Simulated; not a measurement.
Does relaxation matter for the field gradients of AlN with carbon replacing N?

Start: a supercell of AlN (wurtzite type, P6_3mc) built from a structure deposited in the COD (the entry's cell lengths or inner coordinates differ somewhat from later room-temperature determinations), with all atoms left at the host's positions.

```
Al C N
1.0
     9.33900    0.00000    0.00000
    -3.11300    5.39187    0.00000
     0.00000    0.00000    9.96200
Al C N
24 1 23
Direct
  0.11111 0.33333 0.00000
  0.11111 0.33333 0.50000
  0.11111 0.83333 0.00000
  0.11111 0.83333 0.50000
  0.44444 0.33333 0.00000
  0.44444 0.33333 0.50000
  0.44444 0.83333 0.00000
  0.44444 0.83333 0.50000
  0.77778 0.33333 0.00000
  0.77778 0.33333 0.50000
  0.77778 0.83333 0.00000
  0.77778 0.83333 0.50000
  0.22222 0.16667 0.25000
  0.22222 0.16667 0.75000
  0.22222 0.66667 0.25000
  0.22222 0.66667 0.75000
  0.55556 0.16667 0.25000
  0.55556 0.16667 0.75000
  0.55556 0.66667 0.25000
  0.55556 0.66667 0.75000
  0.88889 0.16667 0.25000
  0.88889 0.16667 0.75000
  0.88889 0.66667 0.25000
  0.88889 0.66667 0.75000
  0.11111 0.33333 0.19000
  0.11111 0.33333 0.69000
  0.11111 0.83333 0.19000
  0.11111 0.83333 0.69000
  0.44444 0.33333 0.19000
  0.44444 0.33333 0.69000
  0.44444 0.83333 0.19000
  0.44444 0.83333 0.69000
  0.77778 0.33333 0.19000
  0.77778 0.33333 0.69000
  0.77778 0.83333 0.19000
  0.77778 0.83333 0.69000
  0.22222 0.16667 0.44000
  0.22222 0.16667 0.94000
  0.22222 0.66667 0.44000
  0.22222 0.66667 0.94000
  0.55556 0.16667 0.44000
  0.55556 0.16667 0.94000
  0.55556 0.66667 0.44000
  0.55556 0.66667 0.94000
  0.88889 0.16667 0.44000
  0.88889 0.16667 0.94000
  0.88889 0.66667 0.44000
  0.88889 0.66667 0.94000
```

Atom numbers follow the list; atoms alike are taken as one site, whose name carries the number of the first.

Level of theory: DFT, PBE, plane waves and PAW, scalar-relativistic, collinear spin, 420 eV cutoff, Γ-centred 3×4×2 k-points, Fermi–Dirac smearing 0.01 eV. Start moments as typed (μB): 1 on each C, none on the rest.

The largest force at the start is 1.1 eV/Å. Relaxing the ions at fixed cell moves them by 0.084 Å at most (atom 1, Al) and 0.032 Å rms.

```tsv
site	atom	moved (Å)	first shell before	first shell after	V_zz before (10²¹ V/m²)	η before
Al1	1	0.084	1 C at 1.89 Å, 3 N at 1.89 Å	3 N at 1.88–1.91 Å, 1 C at 1.99 Å	-0.49	0.06
Al2	2	0.036	4 N at 1.89 Å	4 N at 1.89–1.92 Å	0.28	0.13
Al4	4	0.015	4 N at 1.89 Å	4 N at 1.88–1.90 Å	0.31	0.32
Al7	7	0.013	4 N at 1.89 Å	4 N at 1.89–1.90 Å	0.19	0.05
Al15	15	0.070	3 N at 1.89 Å, 1 C at 1.89 Å	3 N at 1.87–1.92 Å, 1 C at 1.94 Å	-1.43	0.30
Al17	17	0.021	4 N at 1.89 Å	4 N at 1.87–1.90 Å	0.27	0.82
Al19	19	0.022	4 N at 1.89 Å	4 N at 1.88–1.90 Å	0.31	0.31
Al21	21	0.074	3 N at 1.89 Å, 1 C at 1.89 Å	3 N at 1.88–1.92 Å, 1 C at 1.94 Å	-1.57	0.28
C	25	0.046	4 Al at 1.89 Å	4 Al at 1.93–1.99 Å	-1.36	0.90
N27	27	0.019	4 Al at 1.89 Å	4 Al at 1.89–1.90 Å	0.48	0.12
N28	28	0.014	4 Al at 1.89 Å	4 Al at 1.89–1.90 Å	0.16	0.49
N29	29	0.026	4 Al at 1.89 Å	4 Al at 1.88–1.90 Å	0.14	0.28
N33	33	0.002	4 Al at 1.89 Å	4 Al at 1.87–1.90 Å	0.15	0.17
N35	35	0.050	4 Al at 1.89 Å	4 Al at 1.88–1.90 Å	-0.22	0.16
N37	37	0.065	4 Al at 1.89 Å	4 Al at 1.88–1.89 Å	0.30	0.21
N39	39	0.014	4 Al at 1.89 Å	4 Al at 1.89–1.92 Å	0.24	0.27
```

(1) What are V_zz and η after the relaxation?

Results:

(1) 

| site | atom | V_zz after | η after | change of V_zz |
| --- | --- | --- | --- | --- |
| Al1 | 1 | 1.22 | 0.73 | +1.71 |
| Al2 | 2 | 0.93 | 0.10 | +0.65 |
| Al4 | 4 | 0.49 | 0.83 | +0.18 |
| Al7 | 7 | 0.48 | 0.51 | +0.29 |
| Al15 | 15 | 1.07 | 0.54 | – |
| Al17 | 17 | 0.67 | 0.13 | +0.40 |
| Al19 | 19 | 0.67 | 0.31 | +0.36 |
| Al21 | 21 | 1.26 | 0.42 | – |
| C | 25 | 4.58 | 0.14 | – |
| N27 | 27 | -0.31 | 0.20 | – |
| N28 | 28 | -0.32 | 0.89 | – |
| N29 | 29 | 0.32 | 0.88 | – |
| N33 | 33 | -0.33 | 0.27 | -0.48 |
| N35 | 35 | -0.55 | 0.13 | -0.33 |
| N37 | 37 | -0.42 | 0.46 | -0.72 |
| N39 | 39 | 0.54 | 0.53 | +0.30 |

The largest change of V_zz along a kept axis is on Al1, from -0.49 to 1.22. The whole tensor moves most on C, by 3.79 along its most changed direction. Where |V_zz| stays above 0.1 and the axes keep their order, η moves most on Al4, from 0.32 to 0.83. On Al1, Al19, N37, Al2, Al17, N39, N35, N33 and 8 more sites (not all in the table) V_xx and V_yy change places (or their axes turn by over 50°), so the two values of η hide a larger change. V_zz changes sign on Al1 (axis turned by 13°), N37 (same axis), N33 (axis turned by 26°), N32 (axis turned by 36°) (not all in the table). On Al21, Al15, C, N27, N28, N29, N40, N46 and 9 more sites (not all in the table) the largest principal value lies along another axis in the second run, so the two V_zz can't be compared directly. The table leaves out 32 of the 48 sites, with |V_zz| up to 1.17; their tensors move by 0.71 at most along any direction. The statements above cover all sites. The electronic state changes along with the positions (a gap opens), so the changes aren't those of geometry alone. The host's own positions weren't relaxed first, so part of the change far from the defect can be the host's relaxation.

The defect repeats with the cell of 48 atoms, so it feels its images: sites between two images don't show the values beside a lone defect, and zeros or small values of η there can come from the images' arrangement. Al and N carry a gradient in the pure host already, so the values there aren't the defect's effect alone. The shape of the repeated cell lowers the symmetry of the defect's site from 3m to 1, so η and the spread among like neighbours partly reflect the cell. The cell keeps the host's lattice, and with the defect in it the PBE pressure is 5 GPa. The run lost most of its start moments on C; a state with other moments may lie lower.
Before: The defect cell has no gap above 0.1 eV on its mesh, so the values can hang on the smearing and the k-mesh. The neighbours have not yet relaxed around the defect (largest force 1.1 eV/Å), and relaxing can change the values around it severalfold.
After: The gap on the mesh is only 0.18 eV, so the electronic state itself may be unsound. With a gap of 0.2 eV on this mesh, small gradients can still move by 0.1 × 10²¹ V/m² or more as the k-mesh gets denser.

Cost: of two timed runs behind this (inputs of 48 atoms), the shorter took 2 min of wall time and the longer 12 min, on 4 threads of Arm Neoverse V1. Launch command: `dft run input.yaml --threads 4 --pin off --max-ram 8192MiB --backend cpu --events-out ev --progress --plain --runs-dir out`. The machines were shared, so the times are rough. The program was a development build.
